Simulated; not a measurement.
Input and command of a calculation (plane waves; scalar-relativistic PAW potentials unless the input names others):

```yaml
crystal:
  lattice:
    - [4.9152816797, 0.0, 0.0]
    - [-2.4576408399, 4.2567588014, 0.0]
    - [0.0, 0.0, 5.4220874377]
  atoms:
    - { symbol: Si, position: [0.4661190445, 0.0, 0.6666666667] }
    - { symbol: Si, position: [0.0, 0.4661190445, 0.3333333333] }
    - { symbol: Si, position: [0.5338809555, 0.5338809555, 0.0] }
    - { symbol: O, position: [0.2402327929, 0.4170433339, 0.2341614227] }
    - { symbol: O, position: [0.5898515221, 0.863835645, 0.8868950046] }
    - { symbol: O, position: [0.136164355, 0.7260158771, 0.5535616712] }
    - { symbol: O, position: [0.4101484779, 0.2739841229, 0.7797716621] }
    - { symbol: O, position: [0.863835645, 0.5898515221, 0.1131049954] }
    - { symbol: O, position: [0.7260158771, 0.136164355, 0.4464383288] }
basis:
  ecutwfc: 420
kpoints:
  mp_grid: { grid: [6, 6, 4] }
hamiltonian:
  xc: pbe
  dispersion: d3bj
scf:
  occupations: { method: tetrahedron }
  mixing: { algorithm: broyden, beta: 0.9 }
output:
  forces: true
  eigenvalues: true
  stress: true
```

```bash
dft run input.yaml --threads 2 --pin off --max-ram 5120MiB --backend cpu --events-out ev --progress --plain --runs-dir out
```

Abridged log:
```
Warning: output.forces, output.stress, relax.cell or npt_langevin: where a Kohn–Sham band that disperses or a degenerate level is filled in part under the method tetrahedron, the forces or the stress that this run publishes need not agree with its energy (scf.occupations.method in the input reference, under Limitations); prefer a smearing scheme for the forces or the stress
Basis set: ecut = 420 eV, 2209 PW (Γ), exchange–correlation on 72×72×80 points (8 copies of the dense FFT grid, shifted against one another)
Bands: 33, of which v1, the nominal top of the filled ones, is band 24 counted from 1 (23 counted from 0)
Symmetry: 1 space group operations
k-points: 76 of 144 (time reversal used)
SCF iter   1: F=—  HF=-5322.239880 eV  |F-HF|=—  |Δ(HF+E_count)|=         —  Δρ=1.41e-3  dr2=1.13e-3  ethr=1.77e-3  ⟨swp⟩=7.0  Hψ=13178  notcnv=0
SCF iter   2: F=—  HF=-5322.243897 eV  |F-HF|=—  |Δ(HF+E_count)|=   4.02e-3  Δρ=6.54e-4  dr2=2.72e-4  ethr=2.36e-6  ⟨swp⟩=4.3  Hψ=6848  notcnv=0  defer=208  κ⁻¹=1.0e0(r=1)
SCF iter   3: F=—  HF=-5322.243907 eV  |F-HF|=—  |Δ(HF+E_count)|=   1.05e-5  Δρ=2.68e-4  dr2=5.96e-5  ethr=5.66e-7  ⟨swp⟩=3.0  Hψ=4928  notcnv=0  defer=208  κ⁻¹=7.8e-2(r=2)
SCF iter   4: F=—  HF=-5322.243910 eV  |F-HF|=—  |Δ(HF+E_count)|=   2.72e-6  Δρ=8.02e-5  dr2=5.30e-6  ethr=1.24e-7  ⟨swp⟩=3.0  Hψ=4680  notcnv=0  defer=208  κ⁻¹=1.2e-2(r=3)
SCF iter   5: F=—  HF=-5322.243913 eV  |F-HF|=—  |Δ(HF+E_count)|=   3.03e-6  Δρ=2.67e-5  dr2=5.47e-7  ethr=1.11e-8  ⟨swp⟩=3.0  Hψ=4606  notcnv=0  defer=208  κ⁻¹=8.8e-4(r=4)
SCF iter   6: F=—  HF=-5322.243913 eV  |F-HF|=—  |Δ(HF+E_count)|=   1.19e-7  Δρ=1.11e-5  dr2=1.15e-7  ethr=2.08e-10  ⟨swp⟩=8.2  Hψ=11159  notcnv=0  κ⁻¹=1.2e-4(r=5)
SCF iter   7: F=-5322.243913 eV  HF=-5322.243913 eV  |F-HF|=4.03e-9  |Δ(HF+E_count)|=   7.76e-8  Δρ=1.96e-6  dr2=4.43e-9  ethr=2.08e-10  ⟨swp⟩=4.0  Hψ=7836  notcnv=0
SCF 1 converged in 7 iterations: F = -5322.243913 eV  dr2 = 4.43e-9
SCF converged after 7 iterations
Stability not checked: this state was not tested for a lower state beside it, because cold or Methfessel-Paxton smearing, or corrected tetrahedra, fill the levels in a way that the test cannot read (fill_not_monotonic; see scf.lower_state_search)
Free energy (F): -5322.243913 eV
Harris-Foulkes:  -5322.243913 eV  (|F-HF|=4.03e-9)
Internal energy: -5322.243913 eV  (E = F + TS)
E sigma→0 (E₀):  -5322.243913 eV
Fermi energy:    2.552287 eV
  E_disp       = -1.283843  (pairwise vdW)
--- Forces (eV/Å), atoms counted from 1 ---
  atom   1  Si    -0.05081459    -0.31345753    -0.48800346
  atom   2  Si    -8.66473135     1.35833993     4.04690439
  atom   3  Si    -1.16357875    -0.31112586     1.31016842
  atom   4  O     12.32304745    -0.89148752    -6.43595542
  atom   5  O      0.04366334    -0.24546195     0.29233829
  atom   6  O     -0.25137532     0.41576421     0.50005609
  atom   7  O     -0.28898874     0.24595827     0.56925306
  atom   8  O     -1.36010591     0.02542551    -0.20874947
  atom   9  O     -0.58710730    -0.28395243     0.41398351
--- Stress (GPa, compression-positive) ---
       15.700161      -4.971455      -4.116889
       -4.971460       0.546435       2.186669
       -4.116889       2.186674       0.194381
  P = ⅓ Tr σ = 5.4803 GPa (54.803 kbar)
```

Apart from outputs and empty bands, the input differs from a reference run on usual settings in scf.mixing.algorithm: not typed → "broyden"; scf.mixing.beta: not typed → 0.9; scf.occupations.width: 0.05 → not typed; scf.occupations.method: "gaussian" → "tetrahedron". The reference, at the same geometry (not necessarily relaxed), gave pressure 5.48 GPa, largest force 13.931 eV/Å, gap on the mesh 5.74 eV. This run converged in 7 SCF iterations (reference: 7) with an energy at zero smearing within 0.01 meV/atom of the reference's, pressure 5.48 GPa, largest force 13.931 eV/Å, gap on the mesh 5.74 eV.

Time: 8 s on 2 threads of Intel(R) Xeon(R) Platinum 8488C (Sapphire Rapids), on a shared host, peak memory 0.53 GiB.